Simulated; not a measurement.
The system is BiClO.

```
Bi Cl O
1.0
     3.88551    0.00000    0.00000
     0.00000    3.88551    0.00000
     0.00000    0.00000    7.34890
Bi Cl O
2 2 2
Direct
  0.00000 0.50000 0.67096
  0.50000 0.00000 0.32904
  0.50000 0.00000 0.85280
  0.00000 0.50000 0.14720
  0.50000 0.50000 0.50000
  0.00000 0.00000 0.50000
```

| Quantity | Value |
| --- | --- |
| Program | unnamed code |
| Task | relaxation of cell and atoms |
| Functional | revPBE |
| Dispersion | D3(BJ) |
| Potentials or basis | built-in PAW |
| Cutoff | 420 eV (not typed: the program's choice for these potentials) |
| k mesh | 7 × 7 × 4 |
| Occupations | fermi-dirac, width 0.05 eV |
| Spin | no spin polarisation |

At the start: volume 18.49 Å³/atom.

Q: Where does the relaxation end?

A: It ends after 7 steps; space group P4/nmm (No. 129, to 0.05 Å).

The path:
| step | energy change (eV) | largest force (eV/Å) | volume (Å³) |
| --- | --- | --- | --- |
| 1 | 0.0000 | 0.4380 | 110.95 |
| 2 | -0.0041 | 0.4176 | 111.67 |
| 3 | -0.0143 | 0.0089 | 111.57 |
| 4 | -0.0154 | 0.0108 | 111.15 |
| 5 | -0.0158 | 0.0045 | 110.94 |
| 6 | -0.0158 | 0.0009 | 110.95 |
| 7 | -0.0161 | 0.0010 | 110.95 |

Final structure:
```
Bi Cl O
1.0
     3.90724    0.00000    0.00000
     0.00000    3.90724    0.00000
     0.00000    0.00000    7.26744
Bi Cl O
2 2 2
Cartesian
  0.0000 1.9536 4.9061
  1.9536 0.0000 2.3613
  1.9536 0.0000 6.2248
  0.0000 1.9536 1.0426
  1.9536 1.9536 3.6337
  0.0000 0.0000 3.6337
```

The cell as given is a measured one (18.49 Å³/atom); revPBE+D3(BJ) puts the equilibrium volume +0.0 % from it, thermal expansion not counted.

Caveat: the plane-wave basis is chosen anew once the cell has moved, so the energies of steps on either side of that aren't comparable; the PAW data sets come from PBE, with cores solved anew for the run's functional, which leaves a small shift of forces and pressure.

Run time: the revPBE+D3(BJ) cell relaxation behind this (6 atoms in its input) needed 26 s of wall time on 2 threads of Arm Neoverse V1, with a peak memory of 0.43 GiB. Command: `dft run input.yaml --threads 2 --pin off --max-ram 5632MiB --backend cpu --events-out ev --progress --plain --runs-dir out`. The host was shared, and the program was a development build.
